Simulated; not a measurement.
## Calculated with an electronic-structure code: TiRh, relaxation

Run with:

```bash
dft run input.yaml --threads 2 --pin off --max-ram 3584MiB --backend cpu --events-out ev --progress --plain --runs-dir out
```

Input:

```yaml
crystal:
  lattice:
    - [4.143672, 0.0, 0.0]
    - [0.0, 4.143672, 0.0]
    - [0.0, 0.0, 3.330428]
  atoms:
    - { symbol: Rh, position: [0.0, 0.0, 0.0] }
    - { symbol: Ti, position: [0.0, 0.5, 0.5] }
    - { symbol: Ti, position: [0.5, 0.0, 0.5] }
    - { symbol: Rh, position: [0.5, 0.5, 0.0] }
  symmetry: { tolerance: 0.0003 }
kpoints:
  mp_grid: { grid: [7, 7, 9], shift: [0, 0, 0] }
magnetization:
  spin_polarized: false
scf:
  occupations: { method: fermi_dirac }
  lower_state_search: "off"
hamiltonian:
  pseudopotentials: { kind: paw }
  xc: pbe
basis:
  ecutwfc: 420
  fft_grid_basis: typed
relax:
  max_steps: 40
  cell: { p_target: 5.0 }
output:
  forces: true
  stress: true
  eigenvalues: true
  bader: true
  populations: true
  elf: true
  write_potential: true
  volumetric_format: npy
  dos:
    e_range: [-12, 8]
    de: 0.05
    projected: { site_lists: { Rh: [Rh], Ti: [Ti] } }
  write_density: true
checkpoint:
  read: saved_state
```

Origin of the cell: a database entry, scaled a little.

The smearing width isn't typed, so it takes its default of 0.1 eV.

The saved state is a converged single point of the same cell.

Steps («new basis» is an SCF on plane waves selected anew at the same cell):

```
step  ΔH (meV/atom)  max force component (eV/Å)  P (GPa)  volume (Å³)  SCF iterations   step was
   1            0.0                       0.000    10.09        57.18               6   accepted
   2           -2.1                       0.000     1.38        59.57               6   accepted
   3           -5.3                       0.000     4.85        58.55               6   accepted
   4           -5.3                       0.000     5.01        58.50               6   accepted
   5           -5.5                       0.000     5.01        58.50               9  new basis
```

Before:

Space group P4/mmm (No. 123); the run's cell has a = 4.144 Å, b = 4.144 Å, c = 3.330 Å, α = 90.00°, β = 90.00°, γ = 90.00°. Shortest distances: Rh–Ti 2.66 Å, Rh–Rh 2.93 Å, Ti–Ti 2.93 Å.

The relaxed structure.

Space group P4/mmm (No. 123); the run's cell has a = 4.160 Å, b = 4.160 Å, c = 3.380 Å, α = 90.00°, β = 90.00°, γ = 90.00°. Shortest distances: Rh–Ti 2.68 Å, Rh–Rh 2.94 Å, Ti–Ti 2.94 Å.

```
CELL_PARAMETERS angstrom
4.15994 0.00000 0.00000
0.00000 4.15994 0.00000
0.00000 0.00000 3.38047
ATOMIC_POSITIONS crystal
Rh 0.00000 0.00000 0.00000
Ti 0.00000 0.50000 0.50000
Ti 0.50000 0.00000 0.50000
Rh 0.50000 0.50000 0.00000
```

* Enthalpy lowered by: 5.5 meV/atom
* Volume change: 2.30 %
* Final pressure: 5.01 GPa
* Relaxation steps listed: 5
* Gap on the mesh: none (metal)

Caveats: no moments, though an odd count or open d shells may carry them; the relaxation held the start's symmetry, so the end may be a saddle point.

It ran for 28 s on 2 threads of Arm Neoverse V1 (shared host), peak memory 0.41 GiB, from a saved density.
